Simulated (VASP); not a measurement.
# FeBiO3 (R-3m) in VASP: single point with PBE

Aim: the single point of FeBiO3 with PBE.

Program: VASP 6.6.1. These are calculated values, not measurements. Logs are shortened: lines on timing, memory, paths and dates and some standing lists are left out, and cuts for length are marked.

## Step 1: Starting point

The structure is trigonal, space group R-3m (No. 166). Conventional cell: a = 5.637 Å, b = 5.637 Å, c = 6.976 Å, α = 90.00°, β = 90.00°, γ = 120.00°. Fe (site symmetry -3m) has 6 O at 2.00 Å as nearest neighbours. Around O (site symmetry 2/m) lie 2 Fe at 2.00 Å. Around Bi (site symmetry -3m) lie 12 O at 2.82 to 2.84 Å.

Measurements of this composition are mostly on another form, of space group No. 161.

## Step 2: Single point, PBE

INCAR

```
SYSTEM = FeBiO3
ALGO = Fast
EDIFF = 1E-6
ENCUT = 520
GGA = PE
ISIF = 2
ISMEAR = -1
LASPH = .TRUE.
LCHARG = .FALSE.
LREAL = .FALSE.
LWAVE = .FALSE.
NBANDS = 28
NELM = 100
PREC = Accurate
SIGMA = 0.1
```

KPOINTS

```
k-points
0
G
  9 9 9
  0 0 0
```

POSCAR

```
FeBiO3
1.0
    4.0000410000      0.0000000000      0.0000000000
    0.0279250000      3.9999400000      0.0000000000
    0.0279250000      0.0277330000      3.9998490000
Fe O Bi
1 3 1
Direct
    0.5000000000      0.5000000000      0.5000000000
    0.0000000000      0.5000000000      0.5000000000
    0.5000000000      0.0000000000      0.5000000000
    0.5000000000      0.5000000000      0.0000000000
    0.0000000000      0.0000000000      0.0000000000
```

Potentials or basis: VASP PAW PBE potentials, release 64 (Fe, O, Bi_d).

Run with:

```bash
cat potpaw_PBE.64/Fe/POTCAR potpaw_PBE.64/O/POTCAR potpaw_PBE.64/Bi_d/POTCAR > POTCAR
mpirun -np 1 vasp_std > vasp.out
```

OUTCAR:

```text
SYSTEM = FeBiO3
   EDIFF = 1E-6
   ENCUT = 520
   GGA = PE
   ISIF = 2
   ISMEAR = -1
   LASPH = .TRUE.
   LREAL = .FALSE.
   NELM = 100
   PREC = Accurate

 ion  position               nearest neighbor table
   1  0.500  0.500  0.500-   3 2.00   3 2.00   2 2.00   2 2.00   4 2.00   4 2.00   5 3.46   5 3.46
                             5 3.46   5 3.46   5 3.46   5 3.46   5 3.49   5 3.49
   2  0.000  0.500  0.500-   1 2.00   1 2.00   5 2.82   5 2.82   5 2.84   5 2.84
   3  0.500  0.000  0.500-   1 2.00   1 2.00   5 2.82   5 2.82   5 2.84   5 2.84
   4  0.500  0.500  0.000-   1 2.00   1 2.00   5 2.82   5 2.82   5 2.84   5 2.84
   5  0.000  0.000  0.000-   2 2.82   2 2.82   4 2.82   4 2.82   3 2.82   3 2.82   4 2.84   4 2.84
                             2 2.84   2 2.84   3 2.84   3 2.84   1 3.46   1 3.46   1 3.46   1 3.46

  LATTYP: Found a trigonal (rhomboedric) cell.
 ALAT       =     4.0000426182
 COS(alpha) =     0.0069811756

  Lattice vectors:

 A1 = (   4.0000410000,   0.0000000000,   0.0000000000)
 A2 = (   0.0279250000,   3.9999400000,   0.0000000000)
 A3 = (   0.0279250000,   0.0277330000,   3.9998490000)

Analysis of symmetry for initial positions (statically):
=====================================================================
 Subroutine PRICEL returns:
 Original cell was already a primitive cell.

 Routine SETGRP: Setting up the symmetry group for a
 trigonal (rhombohedral) supercell.

 Subroutine GETGRP returns: Found 12 space group operations
 (whereof 12 operations were pure point group operations)
 out of a pool of 12 trial point group operations.

The static configuration has the point symmetry D_3d.

Analysis of symmetry for dynamics (positions and initial velocities):
=====================================================================
 Subroutine PRICEL returns:
 Original cell was already a primitive cell.

 Routine SETGRP: Setting up the symmetry group for a
 trigonal (rhombohedral) supercell.

 Subroutine GETGRP returns: Found 12 space group operations
 (whereof 12 operations were pure point group operations)
 out of a pool of 12 trial point group operations.

The dynamic configuration has the point symmetry D_3d.

 Subroutine INISYM returns: Found 12 space group operations
 (whereof 12 operations are pure point group operations),
 and found     1 'primitive' translations

----------------------------------------------------------------------------------------

                                     Primitive cell

  volume of cell :      63.9973

  direct lattice vectors                    reciprocal lattice vectors
     4.000041000  0.000000000  0.000000000     0.249997438 -0.001745321 -0.001733259
     0.027925000  3.999940000  0.000000000     0.000000000  0.250003750 -0.001733404
     0.027925000  0.027733000  3.999849000     0.000000000  0.000000000  0.250009438

  length of vectors
     4.000041000  4.000037476  4.000042618     0.250009538  0.250009759  0.250009438

  position of ions in fractional coordinates (direct lattice)
     0.500000000  0.500000000  0.500000000
     0.000000000  0.500000000  0.500000000
     0.500000000  0.000000000  0.500000000
     0.500000000  0.500000000  0.000000000
     0.000000000  0.000000000  0.000000000

  ion indices of the primitive-cell ions
   primitive index   ion index
                 1           1
                 2           2
                 3           3
                 4           4
                 5           5

----------------------------------------------------------------------------------------

 KPOINTS: k-points

Automatic generation of k-mesh.
 Grid dimensions read from file:
 generate k-points for:    9    9    9

 Generating k-lattice:

  Cartesian coordinates                     Fractional coordinates (reciprocal lattice)
     0.027777493 -0.000193925 -0.000192584     0.111111111  0.000000000  0.000000000
     0.000000000  0.027778194 -0.000192600     0.000000000  0.111111111  0.000000000
     0.000000000  0.000000000  0.027778826     0.000000000  0.000000000  0.111111111

  Length of vectors
     0.027778838  0.027778862  0.027778826

  Shift w.r.t. Gamma in fractional coordinates (k-lattice)
     0.000000000  0.000000000  0.000000000

 Subroutine IBZKPT returns following result:
 ===========================================

 Found     85 irreducible k-points:

 Following reciprocal coordinates:
            Coordinates               Weight
  0.000000  0.000000  0.000000      1.000000
  0.111111  0.000000  0.000000      6.000000
  0.222222  0.000000  0.000000      6.000000
  0.333333 -0.000000  0.000000      6.000000
  0.444444  0.000000  0.000000      6.000000
  0.111111  0.111111  0.000000      6.000000
[... 16 lines left out ...]
 -0.333333  0.333333 -0.000000      6.000000
  0.444444  0.444444  0.000000      6.000000
 [... further k-points ...]
   k-points           NKPTS =     85   k-points in BZ     NKDIM =     85   number of bands    NBANDS=     28
   number of dos      NEDOS =    301   number of ions     NIONS =      5
   total plane-waves  NPLWV =  27000
   dimension x,y,z NGX =    30 NGY =   30 NGZ =   30
   dimension x,y,z NGXF=    60 NGYF=   60 NGZF=   60
   ions per type =               1   3   1
   NGX,Y,Z   is equivalent  to a cutoff of  12.47, 12.47, 12.47 a.u.
   NGXF,Y,Z  is equivalent  to a cutoff of  24.94, 24.94, 24.94 a.u.
 SYSTEM =  FeBiO3
   PREC   = accura    normal or accurate (medium, high low for compatibility)
   ISTART =      0    job   : 0-new  1-cont  2-samecut
   ICHARG =      2    charge: 1-file 2-atom 10-const
   ISPIN  =      1    spin polarized calculation?
   LNONCOLLINEAR =      F non collinear calculations
   LSORBIT =      F    spin-orbit coupling
   LASPH  =      T    aspherical Exc in radial PAW
   ENCUT  =  520.0 eV  38.22 Ry    6.18 a.u.   7.44  7.44  7.44*2*pi/ulx,y,z
   NELM   =    100;   NELMIN=  2; NELMDL= -5     # of ELM steps
   EDIFF  = 0.1E-05   stopping-criterion for ELM
   LREAL  =      F    real-space projection
   EDIFFG = 0.1E-04   stopping-criterion for IOM
   NSW    =      0    number of steps for IOM
   IBRION =     -1    ionic relax: 0-MD 1-quasi-New 2-CG
   NFREE  =      0    steps in history (QN), initial steepest desc. (CG)
   ISIF   =      2    stress and relaxation
   ISYM   =      2    0-nonsym 1-usesym 2-fastsym
   POTIM  = 0.5000    time-step for ionic-motion
   TEBEG  =    0.0;   TEEND  =   0.0 temperature during run
   PSTRESS=    0.0 pullay stress
   NELECT =      41.0000    total number of electrons
   NUPDOWN=      -1.0000    fix difference up-down
   EMIN   =  10.00;   EMAX   =-10.00  energy-range for DOS
   EFERMI =   0.00;   METHOD = LEGACY
   ISMEAR =    -1;   SIGMA  =   0.10  broadening in eV -4-tet -1-fermi 0-gaus
   EFERMI_NEDOS =   21; number of points for ismear=-14 and -15
   IALGO  =     68    algorithm
   IMIX   =      4    mixing-type and parameters
     AMIX     =   0.40;   BMIX     =  1.00
     AMIX_MAG =   1.60;   BMIX_MAG =  1.00
  volume/ion in A,a.u.               =      12.80        86.37
  Fermi-wavevector in a.u.,A,eV,Ry     =   1.411288  2.666947 27.099179  1.991733
  Thomas-Fermi vector in A             =   2.533155
   LORBIT       =      0    0 simple, 1 ext, 2 COOP (PROOUT), +10 PAW based schemes
   GGA     = PE    functional components
   LHFCALC =     F    Hartree Fock is set to
   AEXX    =    0.0000 exact exchange contribution
   IVDW    =     0    specifies the selected vdW correction
   LEPSILON=     F    determine dielectric tensor
   LRPA    =     F    only Hartree local field effects (RPA)
 non-spin polarized calculation
 RMM-DIIS sequential band-by-band and
  energy-cutoff  :      520.00
  volume of cell :       64.00
 maximum number of plane-waves:      1746
 NGX is ok and might be reduce to    30
   NGX = 15   NGY = 15   NGZ = 15

 number of electron      40.9999997 magnetization

 Free energy of the ion-electron system (eV)
  ---------------------------------------------------
  ext. energy  EPLUGINS =         0.00000000
  ---------------------------------------------------
  free energy    TOTEN  =       -31.21484401 eV

  energy without entropy =      -30.99419321  energy(sigma->0) =      -31.10451861

 E-fermi :   6.1819     XC(G=0): -11.3706

 val. band max:        6.1814239029   @ k =  -0.4444   0.4444  -0.0000
 cond. band min:       6.1819973442   @ k =  -0.1111   0.1111  -0.0000
 fundamental gap:      0.0005734413
 Fermi energy:         6.1818807173

 k-point     1 :       0.0000    0.0000    0.0000
  band No.  band energies     occupation
      1     -17.8460      2.00000
      2     -17.8460      2.00000
      3     -17.7942      2.00000
      4     -17.7932      2.00000
      5     -17.7932      2.00000
      6     -12.9061      2.00000
[... 20 lines left out ...]
     27      13.8741      0.00000
     28      14.0037      0.00000

 k-point     2 :       0.1111    0.0000    0.0000
  band No.  band energies     occupation
      1     -17.8450      2.00000
      2     -17.8420      2.00000
      3     -17.7954      2.00000
      4     -17.7946      2.00000
      5     -17.7933      2.00000
      6     -12.8525      2.00000
[... 20 lines left out ...]
     27      14.0592      0.00000
     28      14.2042      0.00000

 k-point     3 :       0.2222    0.0000    0.0000
  band No.  band energies     occupation
      1     -17.8425      2.00000
      2     -17.8319      2.00000
      3     -17.7987      2.00000
      4     -17.7980      2.00000
      5     -17.7932      2.00000
      6     -12.7003      2.00000
[... 20 lines left out ...]
     27      14.5578      0.00000
     28      14.7315      0.00000

 k-point     4 :       0.3333   -0.0000    0.0000
  band No.  band energies     occupation
      1     -17.8396      2.00000
      2     -17.8204      2.00000
      3     -17.8026      2.00000
      4     -17.8019      2.00000
      5     -17.7929      2.00000
      6     -12.4817      2.00000
[... 578 lines left out ...]
     27      16.7935      0.00000
     28      16.8226      0.00000

 k-point    23 :      -0.3333    0.3333   -0.0000
  band No.  band energies     occupation
      1     -17.8273      2.00000
      2     -17.8196      2.00000
      3     -17.8039      2.00000
      4     -17.8019      2.00000
      5     -17.8007      2.00000
      6     -12.1042      2.00000
[... 20 lines left out ...]
     27      16.2343      0.00000
     28      16.7609      0.00000

 k-point    24 :       0.4444    0.4444    0.0000
  band No.  band energies     occupation
      1     -17.8324      2.00000
      2     -17.8217      2.00000
      3     -17.8043      2.00000
      4     -17.8037      2.00000
      5     -17.7904      2.00000
      6     -11.7523      2.00000
[... 20 lines left out ...]
     27      16.6664      0.00000
     28      17.4727      0.00000

 [... further k-points ...]

------------------------ aborting loop because EDIFF is reached ----------------------------------------

  FORCE on cell =-STRESS in cart. coord.  units (eV):
  Direction    XX          YY          ZZ          XY          YZ          ZX
  --------------------------------------------------------------------------------------
  -------------------------------------------------------------------------------------
  Total       -8.0189701     -8.0171559     -8.0154132     -0.1289333     -0.1271563     -0.1280426
  in kB     -200.7555963   -200.7101767   -200.6665488     -3.2278564     -3.1833692     -3.2055577
  external PRESSURE =    -200.7107739 kB  Pullay stress =       0.0000000 kB

 VOLUME and BASIS-vectors are now :
 -----------------------------------------------------------------------------
  energy-cutoff  :      520.00
  volume of cell :       64.00
      direct lattice vectors                 reciprocal lattice vectors
     4.000041000  0.000000000  0.000000000     0.249997438 -0.001745321 -0.001733259
     0.027925000  3.999940000  0.000000000     0.000000000  0.250003750 -0.001733404
     0.027925000  0.027733000  3.999849000     0.000000000  0.000000000  0.250009438

 POSITION                                       TOTAL-FORCE (eV/Angst)
 -----------------------------------------------------------------------------------
      2.02795      2.01384      1.99992         0.000000      0.000000      0.000000
      0.02792      2.01384      1.99992         0.000000      0.000000      0.000000
      2.01398      0.01387      1.99992        -0.000000     -0.000000      0.000000
      2.01398      1.99997      0.00000         0.000000     -0.000000      0.000000
      0.00000      0.00000      0.00000        -0.000000     -0.000000      0.000000
 -----------------------------------------------------------------------------------
    total drift:                                0.000000      0.000000     -0.000000

  FREE ENERGIE OF THE ION-ELECTRON SYSTEM (eV)
  ---------------------------------------------------
  free  energy   TOTEN  =       -31.2148440107 eV

  energy  without entropy=      -30.9941932058  energy(sigma->0) =      -31.10451861
```

Wall time 90 s (1 thread of AMD EPYC 9R45 (Zen 5), shared host); peak memory 0.24 GiB.

Results:

| Property | Result |
| --- | --- |
| Free energy | -31.2148 eV |
| Pressure | -20.1 GPa |
| Band gap on the k mesh | none (metal or under the smearing width) |

Caveat: so large a pressure means that the cell lies far from this level's equilibrium, or that cutoff or potentials fall short; spin-orbit coupling is left out, which moves the levels of the heavy elements; an odd number of electrons without spin polarisation forces a metal; a magnetic or distorted state may lie lower; the run has no spin polarisation; semilocal functionals often make such compounds metallic where correlation or magnetic order opens a gap, which also shifts bond lengths. Spin polarisation is off, so any magnetic state and its effect on volume and gap are missing.
